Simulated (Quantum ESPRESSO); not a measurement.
**AgAu under changes of volume**

One of the cells (17.522 Å³/atom); the others are scaled copies at fixed shape and fractional positions:

```
CELL_PARAMETERS angstrom
2.93517 0.00000 0.00000
-1.46758 2.54193 0.00000
0.00000 0.00000 4.69691
ATOMIC_POSITIONS crystal
Au 0.66667 0.33333 0.00000
Ag 0.00000 0.00000 0.50000
```

The cell comes from a database or a generator and needn't be the stable form of this composition.

| Quantity | Value |
| --- | --- |
| Program | Quantum ESPRESSO 7.5 |
| Functional | PBEsol |
| Potentials or basis | GBRV 1.5 PBEsol |
| Cutoff | 762 eV |
| Density cutoff | 6095 eV |
| k mesh | 10 × 10 × 6 |
| Occupations | fermi-dirac, width 0.05 eV |
| Spin | no spin polarisation |

```tsv
volume (Å³/atom)	energy over the lowest point (meV/atom)	pressure (GPa)
16.470	?	?
16.821	0.00	0.0
17.171	2.56	-2.8
17.522	10.75	-5.2
17.872	23.89	-7.3
18.223	41.36	-9.2
18.573	62.57	-10.7
```

Task: What does the run at 16.470 Å³/atom give?

Result: Energy over the lowest point 3.97 meV/atom; pressure 3.2 GPa.

Worked out: A Birch-Murnaghan fit of order 3 (a polynomial in V^(-2/3)) to the other rows has its minimum at 16.85 Å³/atom with B0 = V·E''(V) = 140 GPa and B' = 5.3 at fixed shape and positions, which overstates the stiffness. It gives 3.89 meV/atom at 16.470 Å³/atom, against the run's 3.97, and -dE/dV = 3.4 GPa, against 3.2.

Energies are extrapolated to zero smearing.

Time and hardware: 7 timed runs behind this (PBEsol single point; inputs of 2 atoms) needed 23 to 30 s of wall time each (median 29 s), on 2 MPI ranks of Intel Xeon Platinum 8488C (Sapphire Rapids). Launch command: `OMP_NUM_THREADS=1 mpirun -n 2 pw.x -nk 2 -in pw.in > pw.out`. The hosts were shared with other jobs, which can slow a run.
